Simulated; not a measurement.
## An input for NaLaMgWO₆

```yaml
crystal:
  lattice:
    - [3.941978, -3.984551, 0.0]
    - [3.941978, 3.984551, 0.0]
    - [-0.0091, 0.0, 7.958428]
  atoms:
    - { symbol: Na, position: [0.753067, 0.246933, 0.5] }
    - { symbol: Na, position: [0.246933, 0.753067, 0.5] }
    - { symbol: La, position: [0.246199, 0.753801, 0.0] }
    - { symbol: La, position: [0.753801, 0.246199, 0.0] }
    - { symbol: Mg, position: [0.251894, 0.251894, 0.25617] }
    - { symbol: Mg, position: [0.748106, 0.748106, 0.74383] }
    - { symbol: W, position: [0.751596, 0.751596, 0.261892] }
    - { symbol: W, position: [0.248404, 0.248404, 0.738108] }
    - { symbol: O, position: [0.697705, 0.697705, 0.489734] }
    - { symbol: O, position: [0.49073, 0.49073, 0.812003] }
    - { symbol: O, position: [0.506405, 0.990826, 0.228873] }
    - { symbol: O, position: [0.991173, 0.991173, 0.2935] }
    - { symbol: O, position: [0.193172, 0.193172, 0.994203] }
    - { symbol: O, position: [0.008827, 0.008827, 0.7065] }
    - { symbol: O, position: [0.806828, 0.806828, 0.005797] }
    - { symbol: O, position: [0.990826, 0.506405, 0.228873] }
    - { symbol: O, position: [0.302295, 0.302295, 0.510266] }
    - { symbol: O, position: [0.493595, 0.009174, 0.771127] }
    - { symbol: O, position: [0.009174, 0.493595, 0.771127] }
    - { symbol: O, position: [0.50927, 0.50927, 0.187997] }
kpoints:
  mp_grid: { grid: [4, 4, 3] }
scf:
  occupations: { method: fermi_dirac, width: 0.02 }
  max_iter: 75
hamiltonian:
  xc: pbe
  pseudopotentials: { kind: paw }
output:
  forces: true
  stress: true
  populations: true
  efg:
    quadrupole_moments_barn: { Na: 0.104, La: 0.206, Mg: 0.1994, O: -0.02558 }
    contact_densities: true
basis:
  ecutwfc: "40 Ry/bohr"
```

```sh
dft run input.yaml --threads 1 --pin off --max-ram 2560MiB --backend cpu --events-out ev --progress --plain --runs-dir out
```

Q: What happens when this input is run?

A: The input was rejected before any iteration. The input holds a cutoff in the wrong unit. The program says:

```
Error: YAML parse error: error: line 43 column 12: unknown unit factor `Ry/bohr`
  --> <input>:43:12
   |
41 |     contact_densities: true
42 | basis:
43 |   ecutwfc: "40 Ry/bohr"
   |            ^ unknown unit factor `Ry/bohr`
```

Against a sound input the change was `basis.ecutwfc`: not typed → 40 Ry/bohr; `scf.max_iter`: not typed → 75.

With the sound settings the run converges and gives V_zz (10²¹ V/m²) Na -0.83 (η 0.10), La -13.23 (η 0.44), Mg -0.11 (η 0.40), W -2.97 (η 0.95), O9 -1.17 (η 0.86), O10 1.97 (η 0.67), among others; a site carries the number of its first atom in the input. The largest force is 0.9 eV/Å, so the atoms aren't at the calculated equilibrium and relaxing them would move these values. Without spin–orbit coupling the gradients at and beside W can be off by some per cent, at some sites by more.
